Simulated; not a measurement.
InTe: single point with PBE

The system is InTe.

```
Te In
1.0
     0.00000    3.08000    3.08000
     3.08000    0.00000    3.08000
     3.08000    3.08000    0.00000
Te In
1 1
Direct
  0.50000 0.50000 0.50000
  0.00000 0.00000 0.00000
```

```
Program             : unnamed code
Task                : single point
Functional          : PBE
Potentials or basis : all-electron LAPW, scalar-relativistic
Cutoff              : 199 eV (chosen from the basis error)
Basis error allowed : 0.001 eV/atom
k mesh              : 8 × 8 × 8
Occupations         : gaussian, width 0.025 eV
Spin                : no spin polarisation
```

```yaml
Pressure: 3.0 GPa
Band_gap_on_the_k_mesh: none (metal or under the smearing width)
```

Levels at points of the mesh, in eV from the Fermi level:
```
             k point  band 20  band 21  band 22  band 23  band 24  band 25  band 26  band 27
  (0.00, 0.00, 0.00)    -2.34    -1.77    -1.77    -1.77     5.19     5.19     5.19     5.44
 (0.00, 0.00, -0.50)    -7.12    -1.51    -1.51     1.01     1.83     1.83     2.00     8.57
(0.00, -0.50, -0.50)    -5.39    -4.13    -3.41    -3.41     2.64     6.78     6.78     7.97
```

It took 11 s on 1 thread of Intel(R) Xeon(R) Platinum 8259CL CPU @ 2.50GHz (Skylake/Cascade Lake) (shared host), peak memory 0.36 GiB.

The run has no spin-orbit coupling, so splittings on Te are missing.
